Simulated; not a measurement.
Sn2Pt: the effect of functional

The system is Sn2Pt.

```
CELL_PARAMETERS angstrom
0.00000 3.16908 3.16908
3.16908 0.00000 3.16908
3.16908 3.16908 0.00000
ATOMIC_POSITIONS crystal
Pt 0.00000 0.00000 0.00000
Sn 0.75000 0.75000 0.75000
Sn 0.25000 0.25000 0.25000
```

The cell isn't the ideal one: volume scaled by 0.96.

Alike in all runs:

* Program: an electronic-structure code
* Task: single point
* Potentials or basis: all-electron LAPW, scalar-relativistic
* Basis error allowed: 0.002 eV/atom
* k mesh: 7 × 7 × 7
* Occupations: fermi-dirac, width 0.05 eV
* Spin: no spin polarisation

```csv
functional,cutoff,pressure (GPa)
LDA,254 eV (chosen from the basis error),4.2
PBEsol,253 eV (chosen from the basis error),7.0
r2SCAN,253 eV (chosen from the basis error),?
```

Problem. What does the run with functional r2SCAN give?

Solution. Pressure 8.7 GPa.

Timing: 3 timed runs behind this (inputs of 3 atoms) took 5.7 to 9.2 s of wall time each, on 2 threads of AMD EPYC 7R43 (Zen 3). The hosts were shared, so the times are rough. The program was a development build.
